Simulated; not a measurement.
# P3N5: what each run costs

Cell: 16 atoms, space group Cc, a = 5.000 Å, b = 5.000 Å, c = 9.160 Å, α = 110.71°, β = 110.71°, γ = 71.39°.

All runs are DFT with the program on 1 thread of Intel Xeon Platinum 8375C CPU @ 2.90GHz (Ice Lake) (x86_64; 2 cores open to the job, memory cap 2.5 GiB, no GPU), a shared host.

**Question.** Rank the runs by wall time, shortest first.
A. single point at relaxed positions, r2SCAN, 500 eV, 6×6×4 k-points, smearing 0.02 eV
B. relaxation of the ions, PBE, 420 eV, 6×6×4 k-points, smearing 0.02 eV
C. single point, PBE, 420 eV, 6×6×4 k-points, smearing 0.02 eV

**Answer.** C (46 s, 0.68 GiB), A (91 s, 1.1 GiB), B (2.7 min, 0.75 GiB).
